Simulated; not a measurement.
# ZrO2: C on a O site

Aim: put C on a O site into a supercell of ZrO2, relax it, and see where its spin, its levels and any extra charge sit.

Method: DFT PBE, scalar-relativistic, plane waves, PAW.

**1. Starting point**

The structure is monoclinic, space group P2_1/c (No. 14). The conventional cell has a = 5.149 Å, b = 5.202 Å, c = 5.323 Å, α = 90.00°, β = 99.16°, γ = 90.00°. Around Zr (site symmetry 1) lie 7 O at 2.05 to 2.27 Å. Around O (site symmetry 1) lie 4 Zr at 2.15 to 2.27 Å. O (site symmetry 1) has 3 Zr at 2.05 to 2.16 Å as nearest neighbours.

As a file:

```cif
data_structure
_symmetry_space_group_name_H-M 'P 1'
_symmetry_Int_Tables_number 1
_cell_length_a 8.5545
_cell_length_b 8.5545
_cell_length_c 9.5204
_cell_angle_alpha 108.052
_cell_angle_beta 110.777
_cell_angle_gamma 105.090
_cell_volume 563.04
loop_
_atom_site_label
_atom_site_type_symbol
_atom_site_fract_x
_atom_site_fract_y
_atom_site_fract_z
_atom_site_occupancy
Zr1 Zr 0.11825 0.87565 0.03360 1
Zr2 Zr 0.11825 0.37565 0.53360 1
Zr3 Zr 0.61825 0.37565 0.03360 1
Zr4 Zr 0.61825 0.87565 0.53360 1
Zr5 Zr 0.59205 0.58465 0.71640 1
Zr6 Zr 0.59205 0.08465 0.21640 1
Zr7 Zr 0.09205 0.08465 0.71640 1
Zr8 Zr 0.09205 0.58465 0.21640 1
Zr9 Zr 0.38175 0.12435 0.46640 1
Zr10 Zr 0.38175 0.62435 0.96640 1
Zr11 Zr 0.88175 0.62435 0.46640 1
Zr12 Zr 0.88175 0.12435 0.96640 1
Zr13 Zr 0.90795 0.41535 0.78360 1
Zr14 Zr 0.90795 0.91535 0.28360 1
Zr15 Zr 0.40795 0.91535 0.78360 1
Zr16 Zr 0.40795 0.41535 0.28360 1
O1 O 0.34655 0.88245 0.98490 1
O2 O 0.34655 0.38245 0.48490 1
O3 O 0.84655 0.38245 0.98490 1
O4 O 0.84655 0.88245 0.48490 1
O5 O 0.14755 0.86165 0.26510 1
O6 O 0.14755 0.36165 0.76510 1
O7 O 0.64755 0.36165 0.26510 1
O8 O 0.64755 0.86165 0.76510 1
O9 O 0.15345 0.11755 0.51510 1
O10 O 0.15345 0.61755 0.01510 1
O11 O 0.65345 0.61755 0.51510 1
O12 O 0.65345 0.11755 0.01510 1
O13 O 0.35245 0.13835 0.23490 1
O14 O 0.35245 0.63835 0.73490 1
O15 O 0.85245 0.63835 0.23490 1
O16 O 0.85245 0.13835 0.73490 1
O17 O 0.86895 0.66110 0.86155 1
O18 O 0.86895 0.16110 0.36155 1
O19 O 0.36895 0.16110 0.86155 1
O20 O 0.36895 0.66110 0.36155 1
O21 O 0.54955 0.50740 0.88845 1
O22 O 0.54955 0.00740 0.38845 1
O23 O 0.04955 0.00740 0.88845 1
O24 O 0.04955 0.50740 0.38845 1
O25 O 0.63105 0.33890 0.63845 1
O26 O 0.63105 0.83890 0.13845 1
O27 O 0.13105 0.83890 0.63845 1
O28 O 0.13105 0.33890 0.13845 1
O29 O 0.95045 0.49260 0.61155 1
O30 O 0.95045 0.99260 0.11155 1
O31 O 0.45045 0.99260 0.61155 1
O32 O 0.45045 0.49260 0.11155 1
```

The runs take a perfect supercell of 48 atoms; the defect goes to fractional position (0.347, 0.882, 0.985).

**2. The perfect supercell**

input.yaml

```yaml
crystal:
  lattice:
    - [4.300938, -5.2023, 5.255159]
    - [-4.300938, -5.2023, -5.255159]
    - [5.996462, 5.2023, -5.255159]
  atoms:
    - { symbol: Zr, position: [0.11825, 0.87565, 0.0336] }
    - { symbol: Zr, position: [0.11825, 0.37565, 0.5336] }
    - { symbol: Zr, position: [0.61825, 0.37565, 0.0336] }
    - { symbol: Zr, position: [0.61825, 0.87565, 0.5336] }
    - { symbol: Zr, position: [0.59205, 0.58465, 0.7164] }
    - { symbol: Zr, position: [0.59205, 0.08465, 0.2164] }
    - { symbol: Zr, position: [0.09205, 0.08465, 0.7164] }
    - { symbol: Zr, position: [0.09205, 0.58465, 0.2164] }
    - { symbol: Zr, position: [0.38175, 0.12435, 0.4664] }
    - { symbol: Zr, position: [0.38175, 0.62435, 0.9664] }
    - { symbol: Zr, position: [0.88175, 0.62435, 0.4664] }
    - { symbol: Zr, position: [0.88175, 0.12435, 0.9664] }
    - { symbol: Zr, position: [0.90795, 0.41535, 0.7836] }
    - { symbol: Zr, position: [0.90795, 0.91535, 0.2836] }
    - { symbol: Zr, position: [0.40795, 0.91535, 0.7836] }
    - { symbol: Zr, position: [0.40795, 0.41535, 0.2836] }
    - { symbol: O, position: [0.34655, 0.88245, 0.9849] }
    - { symbol: O, position: [0.34655, 0.38245, 0.4849] }
    - { symbol: O, position: [0.84655, 0.38245, 0.9849] }
    - { symbol: O, position: [0.84655, 0.88245, 0.4849] }
    - { symbol: O, position: [0.14755, 0.86165, 0.2651] }
    - { symbol: O, position: [0.14755, 0.36165, 0.7651] }
    - { symbol: O, position: [0.64755, 0.36165, 0.2651] }
    - { symbol: O, position: [0.64755, 0.86165, 0.7651] }
    - { symbol: O, position: [0.15345, 0.11755, 0.5151] }
    - { symbol: O, position: [0.15345, 0.61755, 0.0151] }
    - { symbol: O, position: [0.65345, 0.61755, 0.5151] }
    - { symbol: O, position: [0.65345, 0.11755, 0.0151] }
    - { symbol: O, position: [0.35245, 0.13835, 0.2349] }
    - { symbol: O, position: [0.35245, 0.63835, 0.7349] }
    - { symbol: O, position: [0.85245, 0.63835, 0.2349] }
    - { symbol: O, position: [0.85245, 0.13835, 0.7349] }
    - { symbol: O, position: [0.86895, 0.6611, 0.86155] }
    - { symbol: O, position: [0.86895, 0.1611, 0.36155] }
    - { symbol: O, position: [0.36895, 0.1611, 0.86155] }
    - { symbol: O, position: [0.36895, 0.6611, 0.36155] }
    - { symbol: O, position: [0.54955, 0.5074, 0.88845] }
    - { symbol: O, position: [0.54955, 0.0074, 0.38845] }
    - { symbol: O, position: [0.04955, 0.0074, 0.88845] }
    - { symbol: O, position: [0.04955, 0.5074, 0.38845] }
    - { symbol: O, position: [0.63105, 0.3389, 0.63845] }
    - { symbol: O, position: [0.63105, 0.8389, 0.13845] }
    - { symbol: O, position: [0.13105, 0.8389, 0.63845] }
    - { symbol: O, position: [0.13105, 0.3389, 0.13845] }
    - { symbol: O, position: [0.95045, 0.4926, 0.61155] }
    - { symbol: O, position: [0.95045, 0.9926, 0.11155] }
    - { symbol: O, position: [0.45045, 0.9926, 0.61155] }
    - { symbol: O, position: [0.45045, 0.4926, 0.11155] }
basis:
  ecutwfc: 420
  fft_grid_basis: typed
kpoints:
  mp_grid: { grid: [2, 2, 2] }
hamiltonian:
  xc: pbe
  pseudopotentials: { kind: paw }
scf:
  occupations: { method: gaussian, width: 0.05 }
output:
  forces: true
  stress: false
  eigenvalues: true
  bader: false
  write_density: true
  volumetric_format: npy
```

Started as:

```bash
dft run input.yaml --threads 4 --pin off --max-ram 10240MiB --backend cpu --events-out ev --progress --plain --runs-dir out
```

Standard output, cut to the lines that bear on the results:

```text
Warning: RAYON_NUM_THREADS=4 ignored (pool sized by the plan → 4); use --threads N
[...]
Pseudopotentials: kind: paw
Pseudopotential: Zr, paw, valence charge 12, recommended cutoff 420 eV (normal), Zr.paw
Pseudopotential: O, paw, valence charge 6, recommended cutoff 420 eV (normal), O.paw
Functional definition: PBE
[...]
Crystal: 48 atoms, lattice volume = 563.039 Å³
Basis set: ecut = 420 eV, 11017 PW (Γ), exchange–correlation on 120×120×128 points (8 copies of the dense FFT grid, shifted against one another)
Bands: 240, of which v1, the nominal top of the filled ones, is band 192 counted from 1 (191 counted from 0)
Symmetry: 16 space group operations
Space group: P21/c (ITA 14), of the structure as read, at distance tolerance 8.3e-5 Å
[...]
SCF iter   7: F=-85184.302864 eV  HF=-85184.302864 eV  |F-HF|=1.12e-7  |Δ(HF+E_count)|=   5.53e-7  Δρ=4.09e-6  dr2=9.61e-8  ethr=2.60e-11  ⟨swp⟩=8.3  Hψ=5395  notcnv=0
[...]
SCF converged after 7 iterations
Free energy (F): -85184.302864 eV
[...]
E sigma→0 (E₀):  -85184.302864 eV
Fermi energy:    12.361803 eV
[...]
--- Forces (eV/Å), atoms counted from 1 ---
  atom   1  Zr     0.00208792     0.11191236     0.08308066
  atom   2  Zr     0.00208792     0.11191236     0.08308066
  atom   3  Zr     0.00208792     0.11191236     0.08308066
  atom   4  Zr     0.00208792     0.11191236     0.08308066
  atom   5  Zr    -0.00208792     0.11191236    -0.08308066
  atom   6  Zr    -0.00208792     0.11191236    -0.08308066
  atom   7  Zr    -0.00208792     0.11191236    -0.08308066
  atom   8  Zr    -0.00208792     0.11191236    -0.08308066
[...]
--- Band table (eV; the first three rows and the last of 6) ---
[...]
```

Run time: 18 s. Hardware: 4 threads of AMD EPYC 7R43 (Zen 3), shared host; peak memory 3.1 GiB.

[end of part 1 of 4]
